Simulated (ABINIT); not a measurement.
# LaAg (Pm-3m) in ABINIT: phonon dispersion with LDA

Aim: the phonon dispersion of LaAg with LDA.

Everything below comes from runs of ABINIT 10.8.3 (patched build). Logs are shortened: lines on timing, memory, paths and dates and some standing lists are left out, and cuts for length are marked. The log counts tension as positive stress, the text compression.

## (1) The undisturbed crystal

It takes space group Pm-3m (No. 221, cubic). The conventional cell has a = 3.760 Å, b = 3.760 Å, c = 3.760 Å, α = 90.00°, β = 90.00°, γ = 90.00°. Around La (site symmetry m-3m) lie 8 Ag at 3.26 Å. Ag (site symmetry m-3m) is surrounded by 8 La at 3.26 Å.

## (2) Phonon dispersion, LDA (cell relaxed at zero pressure by an earlier run)

The input, run.abi:

```
# Datasets
ndtset 5

# Pseudopotentials
pp_dirpath "./"
pseudos "La.LDA_PW-JTH.xml, Ag.LDA_PW-JTH.xml"

# Structure
acell 7.01731124 7.01731124 7.01731124
rprim
     1.0000000000     0.0000000000     0.0000000000
     0.0000000000     1.0000000000     0.0000000000
     0.0000000000     0.0000000000     1.0000000000
ntypat 2
znucl 57 47
natom 2
typat 1 2
chkprim 0
chksymtnons 0
tolsym 1.0e-6
xred
            1/2            1/2            1/2
            0.0            0.0            0.0

# Plane-wave basis
ecut 20.0
pawecutdg 40.0
ecutsm 0.5

# k points
ngkpt 8 8 8
nshiftk 1
shiftk 0.0 0.0 0.0

# Exchange and correlation
ixc 7

# Bands and occupations
nband 22
occopt 7
tsmear 0.00734986

# SCF cycle
nstep 80

# Output
prteig 0
prtebands 0
prtwf 0
prtden 0
prtpot 0

# Dataset 1: ground state
kptopt1 1
tolvrs1 1.0e-11
prtwf1 1
tolwfr1 1.0e-14
nbdbuf1 4
nline1 6

# Dataset 2: response at q = 0 to atomic displacements
rfphon2 1
rfatpol2 1 2
rfdir2 1 1 1
getwfk2 1
kptopt2 2
nqpt2 1
qpt2 0.0 0.0 0.0
tolvrs2 1.0e-8

# Dataset 3: atomic displacements at q = 0.5 0.0 0.0
rfphon3 1
rfatpol3 1 2
rfdir3 1 1 1
getwfk3 1
kptopt3 3
nqpt3 1
qpt3 1/2 0.0 0.0
tolvrs3 1.0e-8

# Dataset 4: atomic displacements at q = 0.5 0.5 0.0
rfphon4 1
rfatpol4 1 2
rfdir4 1 1 1
getwfk4 1
kptopt4 3
nqpt4 1
qpt4 1/2 1/2 0.0
tolvrs4 1.0e-8

# Dataset 5: atomic displacements at q = 0.5 0.5 0.5
rfphon5 1
rfatpol5 1 2
rfdir5 1 1 1
getwfk5 1
kptopt5 3
nqpt5 1
qpt5 1/2 1/2 1/2
tolvrs5 1.0e-8
```

The input, mrgddb.in:

```
merged_DDB
LaAg
5
runo_DS1_DDB
runo_DS2_DDB
runo_DS3_DDB
runo_DS4_DDB
runo_DS5_DDB
```

The input, anaddb.abi:

```
ddb_filepath "merged_DDB"
output_file "anaddb.abo"
outdata_prefix "ana"
asr 2
chneut 0
dipdip 0
dieflag 0
enunit 0
ifcflag 1
brav 1
ngqpt 2 2 2
nqshft 1
q1shft 0.0 0.0 0.0
nqpath 6
ndivsm 6
qpath
     0.0000000000     0.0000000000     0.0000000000
     0.0000000000     0.5000000000     0.0000000000
     0.5000000000     0.5000000000     0.0000000000
     0.0000000000     0.0000000000     0.0000000000
     0.5000000000     0.5000000000     0.5000000000
     0.0000000000     0.5000000000     0.0000000000
prtdos 2
ng2qpt 20 20 20
dosdeltae 2.0e-5
```

Potentials or basis: JTH PAW LDA v2.0.

The run is started by

```bash
$ mpirun --bind-to none -np 4 abinit run.abi > log 2>&1
$ mrgddb < mrgddb.in > mrgddb.log 2>&1
$ anaddb anaddb.abi > anaddb.log 2>&1
```

run.abo:

```text
.Version 10.8.3 of ABINIT
 DATASET    1 : space group Pm -3 m (#221); Bravais cP (primitive cubic)
================================================================================
 Values of the parameters that define the memory need for DATASET  1.
     intxc =       0    ionmov =       0      iscf =      17    lmnmax =      32
     lnmax =       8     mgfft =      30  mpssoang =       4    mqgrid =    3001
     natom =       2  nloc_mem =       2    nspden =       1   nspinor =       1
    nsppol =       1      nsym =      48    n1xccc =       1    ntypat =       2
    occopt =       7   xclevel =       1
       mpw =        1498          nfft =       27000          nkpt =          35
Pmy_natom=         1
 PAW method is used; the additional fine FFT grid is defined by:
   mgfftf=        40    nfftf =     64000
================================================================================
================================================================================

 DATASET    2 : space group Pm -3 m (#221); Bravais cP (primitive cubic)
================================================================================
 Values of the parameters that define the memory need for DATASET  2 (RF).
     intxc =       0      iscf =       7    lmnmax =      32     lnmax =       8
     mgfft =      30  mpssoang =       4    mqgrid =    3001     natom =       2
  nloc_mem =       2    nspden =       1   nspinor =       1    nsppol =       1
      nsym =      48    n1xccc =       1    ntypat =       2    occopt =       7
   xclevel =       1
      nfft =       27000          nkpt =         260
Pmy_natom=         1
================================================================================
================================================================================
[... 27 lines left out ...]
 DATASET    5 : space group Pm -3 m (#221); Bravais cP (primitive cubic)
================================================================================
 Values of the parameters that define the memory need for DATASET  5 (RF).
     intxc =       0      iscf =       7    lmnmax =      32     lnmax =       8
     mgfft =      30  mpssoang =       4    mqgrid =    3001     natom =       2
  nloc_mem =       2    nspden =       1   nspinor =       1    nsppol =       1
      nsym =      48    n1xccc =       1    ntypat =       2    occopt =       7
   xclevel =       1
      nfft =       27000          nkpt =         512
Pmy_natom=         1
================================================================================
================================================================================

--------------------------------------------------------------------------------
------------- Echo of variables that govern the present computation ------------
--------------------------------------------------------------------------------
 -outvars: echo values of preprocessed input variables --------
            acell      7.0173112400E+00  7.0173112400E+00  7.0173112400E+00 Bohr
              amu      1.38905500E+02  1.07868200E+02
          chkprim           0
      chksymtnons           0
             ecut      2.00000000E+01 Hartree
           ecutsm      5.00000000E-01 Hartree
           getwfk1          0
           getwfk2          1
           getwfk3          1
           getwfk4          1
           getwfk5          1
             iscf1         17
             iscf2          7
             iscf3          7
             iscf4          7
             iscf5          7
                       outvar_i_n : Printing only first  50 k-points.
              ixc           7
           jdtset        1    2    3    4    5
                       outvar_i_n : Printing only first  50 k-points.
           kptopt1          1
           kptopt2          2
           kptopt3          3
           kptopt4          3
           kptopt5          3
         kptrlatt        8    0    0      0    8    0      0    0    8
          kptrlen      5.61384899E+01
            natom           2
            nband1         22
            nband2         22
            nband3         22
            nband4         22
            nband5         22
           nbdbuf1          4
           nbdbuf2          2
           nbdbuf3          2
           nbdbuf4          2
           nbdbuf5          2
           ndtset           5
            ngfft          30      30      30
          ngfftdg1         40      40      40
          ngfftdg2         40      40      40
          ngfftdg3         45      45      45
          ngfftdg4         45      45      45
          ngfftdg5         45      45      45
[... 197 lines left out ...]
    2        2.51516          9.85578304

================================================================================

 ----iterations are completed or convergence reached----

 Mean square residual over all n,k,spin=   37.654E-16; max=  99.833E-16
 reduced coordinates (array xred) for    2 atoms
       0.500000000000      0.500000000000      0.500000000000
       0.000000000000      0.000000000000      0.000000000000
 rms dE/dt=  0.0000E+00; max dE/dt=  0.0000E+00; dE/dt below (all hartree)
    1       0.000000000000      0.000000000000      0.000000000000
    2       0.000000000000      0.000000000000      0.000000000000

 cartesian coordinates (angstrom) at end:
    1      1.85670059375113     1.85670059375113     1.85670059375113
    2      0.00000000000000     0.00000000000000     0.00000000000000

 cartesian forces (hartree/bohr) at end:
    1     -0.00000000000000    -0.00000000000000    -0.00000000000000
    2     -0.00000000000000    -0.00000000000000    -0.00000000000000
 frms,max,avg= 0.0000000E+00 0.0000000E+00   0.000E+00  0.000E+00  0.000E+00 h/b

 cartesian forces (eV/Angstrom) at end:
    1     -0.00000000000000    -0.00000000000000    -0.00000000000000
    2     -0.00000000000000    -0.00000000000000    -0.00000000000000
 frms,max,avg= 0.0000000E+00 0.0000000E+00   0.000E+00  0.000E+00  0.000E+00 e/A
 length scales=  7.017311240000  7.017311240000  7.017311240000 bohr
              =  3.713401187502  3.713401187502  3.713401187502 angstroms
 Fermi (or HOMO) energy (hartree) =   0.16343   Average Vxc (hartree)=  -0.41452
 Eigenvalues (hartree) for nkpt=  35  k points:
 kpt#   1, nband= 22, wtk=  0.00195, kpt=  0.0000  0.0000  0.0000 (reduced coord)
  -1.04955   -0.43486   -0.43486   -0.43486   -0.04009   -0.04009   -0.03633   -0.01386
  -0.01386   -0.01386    0.16979    0.16979    0.22450    0.22450    0.22450    0.22519
   0.22519    0.22519    0.23491    0.34423    0.34423    0.34423
      occupation numbers for kpt#   1
   2.00000    2.00000    2.00000    2.00000    2.00000    2.00000    2.00000    2.00000
   2.00000    2.00000    0.22095    0.22095    0.00000    0.00000    0.00000    0.00000
   0.00000    0.00000    0.00000    0.00000    0.00000    0.00000
 prteigrs : prtvol=0 or 1, do not print more k-points.

--- !EnergyTerms
iteration_state     : {dtset: 1, }
comment             : Components of total free energy in Hartree
kinetic             :  1.98050817368471E+01
hartree             :  1.08006711259479E+01
xc                  : -2.26701007505236E+01
Ewald energy        : -6.27515628607854E+01
psp_core            :  6.59865309397675E+00
local_psp           : -2.89731860001645E+01
PAW spherical_terms :  6.64587776654441E+00
internal            : -7.05445658881575E+01
'-kT*entropy'       : -1.40991815863677E-03
total_energy        : -7.05459758063161E+01
total_energy_eV     : -1.91965379576530E+03
...

--- !EnergyTermsDC
iteration_state     : {dtset: 1, }
comment             : '"Double-counting" decomposition of free energy'
band_energy         : -4.58238268818000E+00
Ewald energy        : -6.27515628607854E+01
psp_core            :  6.59865309397675E+00
xc_dc               : -2.09559666907438E+01
PAW spherical_terms :  1.11466926883568E+01
internal            : -7.05445664573757E+01
'-kT*entropy'       : -1.40991815863677E-03
total_energy_dc     : -7.05459763755343E+01
total_energy_dc_eV  : -1.91965381125452E+03
...

--- !EnergyTermsWithPAWCore
iteration_state     : {dtset: 1, }
comment             : 'Components of total free energy, including PAW core contributions'
Total energy        : -1.37983658575018E+04
Total energy DC     : -1.37983658580710E+04
Total energy (eV)   : -3.75472662911838E+05
Total energy DC (eV): -3.75472662927327E+05
...

 Cartesian components of stress tensor (hartree/bohr^3)
  sigma(1 1)=  1.07589852E-05  sigma(3 2)=  0.00000000E+00
  sigma(2 2)=  1.07589852E-05  sigma(3 1)=  0.00000000E+00
  sigma(3 3)=  1.07589852E-05  sigma(2 1)=  0.00000000E+00

-Cartesian components of stress tensor (GPa)         [Pressure= -3.1654E-01 GPa]
- sigma(1 1)=  3.16540273E-01  sigma(3 2)=  0.00000000E+00
- sigma(2 2)=  3.16540273E-01  sigma(3 1)=  0.00000000E+00
- sigma(3 3)=  3.16540273E-01  sigma(2 1)=  0.00000000E+00

================================================================================
== DATASET  2 ==================================================================
[... 918 lines left out ...]
  Phonon wavevector (reduced coordinates) :  0.50000  0.50000  0.50000
 Phonon energies in Hartree :
   2.983603E-04  2.983603E-04  2.983603E-04  4.029162E-04  4.029162E-04
   4.029162E-04
 Phonon frequencies in cm-1    :
   6.548251E+01  6.548251E+01  6.548251E+01  8.842989E+01  8.842989E+01
   8.842989E+01

== END DATASET(S) ==============================================================
================================================================================

 -outvars: echo values of variables after computation  --------
            acell      7.0173112400E+00  7.0173112400E+00  7.0173112400E+00 Bohr
           etotal1    -7.0545976376E+01
           etotal2     1.2890246203E+00
           etotal3     1.3145450670E+00
           etotal4     1.1844996604E+00
           etotal5     8.6192705822E-01
            fcart1    -0.0000000000E+00 -0.0000000000E+00 -0.0000000000E+00
                      -0.0000000000E+00 -0.0000000000E+00 -0.0000000000E+00
            fcart2     0.0000000000E+00  0.0000000000E+00  0.0000000000E+00
                       0.0000000000E+00  0.0000000000E+00  0.0000000000E+00
            fcart3     0.0000000000E+00  0.0000000000E+00  0.0000000000E+00
                       0.0000000000E+00  0.0000000000E+00  0.0000000000E+00
            fcart4     0.0000000000E+00  0.0000000000E+00  0.0000000000E+00
                       0.0000000000E+00  0.0000000000E+00  0.0000000000E+00
            fcart5     0.0000000000E+00  0.0000000000E+00  0.0000000000E+00
                       0.0000000000E+00  0.0000000000E+00  0.0000000000E+00
           strten1     1.0758985183E-05  1.0758985183E-05  1.0758985183E-05
                       0.0000000000E+00  0.0000000000E+00  0.0000000000E+00
           strten2     0.0000000000E+00  0.0000000000E+00  0.0000000000E+00
                       0.0000000000E+00  0.0000000000E+00  0.0000000000E+00
           strten3     0.0000000000E+00  0.0000000000E+00  0.0000000000E+00
                       0.0000000000E+00  0.0000000000E+00  0.0000000000E+00
           strten4     0.0000000000E+00  0.0000000000E+00  0.0000000000E+00
                       0.0000000000E+00  0.0000000000E+00  0.0000000000E+00
           strten5     0.0000000000E+00  0.0000000000E+00  0.0000000000E+00
                       0.0000000000E+00  0.0000000000E+00  0.0000000000E+00
           xangst      1.8567005938E+00  1.8567005938E+00  1.8567005938E+00
                       0.0000000000E+00  0.0000000000E+00  0.0000000000E+00
             xred      5.0000000000E-01  5.0000000000E-01  5.0000000000E-01
                       0.0000000000E+00  0.0000000000E+00  0.0000000000E+00
 Calculation completed.
```

It took 34 min on 4 MPI ranks of AMD EPYC 7R43 (Zen 3), shared host; peak memory 2 GiB.

What came out:

- Free energy: -1919.6538 eV
- Pressure: -0.3 GPa
- Band gap on the k mesh: none (metal or under the smearing width)
- Highest phonon frequency: 109 cm⁻¹
- Most unstable mode: 37i cm⁻¹

Phonon frequencies in cm⁻¹ (negative: imaginary):
| q point | frequencies |
| --- | --- |
| (0.000, 0.000, 0.000) | 0 0 0 106 106 106 |
| (0.500, 0.000, 0.000) | 58 58 73 81 81 100 |
| (0.500, 0.500, 0.000) | -37 -37 46 77 109 109 |
| (0.500, 0.500, 0.500) | 65 65 65 88 88 88 |

Phonon frequencies at the corners of the path (cm⁻¹, interpolated; i marks imaginary ones):
| point | frequencies |
| --- | --- |
| Γ | 0 0 0 106 106 106 |
| X | 62 62 73 81 81 102 |
| M | 35i 35i 51 76 110 110 |
| R | 65 65 65 91 91 91 |

Phonon states per cell in windows of 10 cm⁻¹ (negative: imaginary):
```
from (cm⁻¹)  total
        -40   0.03
        -30   0.08
        -20   0.06
        -10   0.05
          0   0.11
         10   0.25
         20   0.34
         30   0.31
         40   0.60
         50   0.53
         60   0.46
         70   0.67
         80   0.57
         90   0.64
        100   0.92
```

Caveat: some modes are imaginary; the q mesh is small, so phonon branches between its points and thermal values are rough.
